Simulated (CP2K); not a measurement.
Input of a CP2K 2026.2 run:

gan_bands.inp

```
&GLOBAL
  PROJECT gan_bands
  RUN_TYPE ENERGY_FORCE
  PRINT_LEVEL LOW
&END GLOBAL
&FORCE_EVAL
  METHOD QS
  STRESS_TENSOR ANALYTICAL
  &DFT
    BASIS_SET_FILE_NAME BASIS_MOLOPT
    POTENTIAL_FILE_NAME GTH_SOC_POTENTIALS
    &MGRID
      CUTOFF 450
      REL_CUTOFF 60
      NGRIDS 5
    &END MGRID
    &QS
      METHOD GPW
      EPS_DEFAULT 1.0E-10
    &END QS
    &KPOINTS
      SCHEME MONKHORST-PACK 10 10 10
      GAMMA_CENTERED T
    &END KPOINTS
    &SCF
      SCF_GUESS ATOMIC
      EPS_SCF 1.0E-6
      MAX_SCF 100
      ADDED_MOS 10
      CHOLESKY OFF
      EPS_EIGVAL 1.0E-7
      &DIAGONALIZATION ON
        ALGORITHM STANDARD
      &END DIAGONALIZATION
      &MIXING ON
        METHOD BROYDEN_MIXING
        ALPHA 0.4
        BETA 1.5
        NBUFFER 8
      &END MIXING
      &SMEAR ON
        METHOD FERMI_DIRAC
        ELECTRONIC_TEMPERATURE 580.23
      &END SMEAR
    &END SCF
    &XC
      &XC_FUNCTIONAL PBE
      &END XC_FUNCTIONAL
    &END XC
    &PRINT
      &KPOINTS ON
      &END KPOINTS
      &MULLIKEN ON
      &END MULLIKEN
      &MO ON
        ENERGIES T
        OCCUPATION_NUMBERS T
        &EACH
          QS_SCF 0
        &END EACH
        ADD_LAST NUMERIC
      &END MO
    &END PRINT
  &END DFT
  &PROPERTIES
    &BANDSTRUCTURE ON
      &BANDSTRUCTURE_PATH
        NPOINTS 8
        SPECIAL_POINT GAMMA 0.00000000 0.00000000 0.00000000
        SPECIAL_POINT X 0.50000000 0.00000000 0.50000000
        SPECIAL_POINT W 0.50000000 0.25000000 0.75000000
        SPECIAL_POINT K 0.37500000 0.37500000 0.75000000
        SPECIAL_POINT GAMMA 0.00000000 0.00000000 0.00000000
        SPECIAL_POINT L 0.50000000 0.50000000 0.50000000
        SPECIAL_POINT U 0.62500000 0.25000000 0.62500000
        SPECIAL_POINT W 0.50000000 0.25000000 0.75000000
        SPECIAL_POINT L 0.50000000 0.50000000 0.50000000
        SPECIAL_POINT K 0.37500000 0.37500000 0.75000000
      &END BANDSTRUCTURE_PATH
      &SOC ON
      &END SOC
    &END BANDSTRUCTURE
  &END PROPERTIES
  &SUBSYS
    &CELL
      ABC 3.1869311219 3.1869311219 3.1869311220
      ALPHA_BETA_GAMMA 59.9999999991 59.9999999995 59.9999999994
      PERIODIC XYZ
    &END CELL
    &COORD
      SCALED
      Ga  0.0000000000 0.0000000000 0.0000000000
      N   0.2500000000 0.2500000000 0.2500000000
    &END COORD
    &KIND Ga
      BASIS_SET DZVP-MOLOPT-SR-GTH-q13
      POTENTIAL GTH-PBE-q13
    &END KIND
    &KIND N
      BASIS_SET DZVP-MOLOPT-SR-GTH-q5
      POTENTIAL GTH-PBE-q5
    &END KIND
    &PRINT
      &ATOMIC_COORDINATES ON
      &END ATOMIC_COORDINATES
      &CELL ON
      &END CELL
      &SYMMETRY ON
      &END SYMMETRY
    &END PRINT
  &END SUBSYS
  &PRINT
    &FORCES ON
    &END FORCES
    &STRESS_TENSOR ON
    &END STRESS_TENSOR
  &END PRINT
&END FORCE_EVAL
```

Potentials or basis: GTH_SOC_POTENTIALS Ga GTH-PBE-q13, N GTH-PBE-q5; DZVP-MOLOPT-SR-GTH basis.

Run with:

```console
$ OMP_NUM_THREADS=1 cp2k.psmp -i gan_bands.inp -o gan_bands.out
```

(1) Predict the pressure.

(2) Predict the Mulliken charges.

(3) Predict the band gap along the path.

Answers

(1) 7.5 GPa.

(2) Ga +0.54; N -0.54 e.

(3) 1.71 eV, direct.

Caveat: the basis of atomic orbitals isn't converged, which shifts pressures, moduli and gaps; the run breaks the cell's symmetry a little.

**Measured values to compare with.**

From a printed reference work, textbook, for a bulk crystal of GaN at 0 K: band gap 3.299 eV (direct).

Against the measured gap of GaN, 3.299 eV (direct; 0 K; a printed reference work, textbook), the calculated 1.71 eV is off by -1.59 eV. The value is that of PBE in an atomic basis (GTH_SOC_POTENTIALS Ga GTH-PBE-q13, N GTH-PBE-q5; DZVP-MOLOPT-SR-GTH basis), whose error adds to the functional's,, without temperature or zero-point motion. Semilocal functionals fall short of measured gaps as a rule. The cell is a database's relaxed one, not the measured one, which moves gaps too.

Timing: the PBE band structure with spin-orbit coupling behind this (2 atoms in its input) took 90 s of wall time on one thread of Arm Neoverse V2. The host was shared with other jobs, which can slow a run.
